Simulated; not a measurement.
Runs of the program on B2Ru. The structure is orthorhombic, space group Pmmn (No. 59). Conventional cell: a = 2.865 Å, b = 4.645 Å, c = 4.045 Å, α = 90.00°, β = 90.00°, γ = 90.00°. Ru (site symmetry mm2) is surrounded by 8 B at 2.16 to 2.25 Å. Around B (site symmetry m) lie 3 B at 1.77 to 1.90 Å.

| task | level | spin | cell | k mesh | cutoff (eV) | points for each segment of the path | gap on the mesh (eV) | pressure (GPa) | relaxed volume (Å³/atom) | largest force (eV/Å) |
| --- | --- | --- | --- | --- | --- | --- | --- | --- | --- | --- |
| band structure | PBEsol | SOC, no magnetisation | as given | 9 × 6 × 7 | 420 | 14 | none | -4.7 | - | 0.49 |
| band structure | LDA | off | as given | 9 × 6 × 7 | 420 | 14 | none | -10.5 | - | (b) |
| relaxation of cell and atoms | r2SCAN | off | relaxed | 9 × 6 × 7 | 500 | - | none | 0.0 | (c) | - |
| band structure | r2SCAN | off | as given | 9 × 6 × 7 | 500 | 14 | none | -1.0 | - | 0.48 |
| density of states | PBEsol | off | as given | 8 × 6 × 6 | 420 | - | none | -4.7 | - | 0.52 |
| relaxation of cell and atoms | LDA | off | relaxed | 9 × 6 × 7 | 420 | - | none | 0.0 | (a) | - |

Alike in all rows: potentials or basis built-in PAW; smearing fermi-dirac 0.05 eV.

Estimate the missing entries.

(a) 8.68; (b) 0.46; (c) 8.96.

Caveats: the PAW data sets come from PBE, with cores solved anew for the run's functional, which leaves a small shift of forces and pressure; the plane-wave basis is chosen anew once the cell has moved, so the energies of steps on either side of that aren't comparable (some runs); the density of states is complete only up to the lowest level of the last band computed (some runs).

A k mesh can miss the band edges, and rows without SOC leave out spin-orbit coupling on Ru.

A gap of «none» marks a metal or a gap under the smearing width.

Timing: 6 timed runs behind this (inputs of 6 atoms) took 6.6 to 79 s of wall time each (median 17 s), on 2 threads of Arm Neoverse V2. Among them: LDA band structure, 9.1 s; r2SCAN band structure, 15 s; LDA cell relaxation, 20 s; r2SCAN cell relaxation, 52 s; PBEsol band structure with spin-orbit coupling, 79 s. Launch command: `dft run input.yaml --threads 2 --pin off --max-ram 5632MiB --backend cpu --events-out ev --progress --plain --runs-dir out`. Each time covers all that its run computed. The hosts were shared, so the times are rough. The program was a development build.
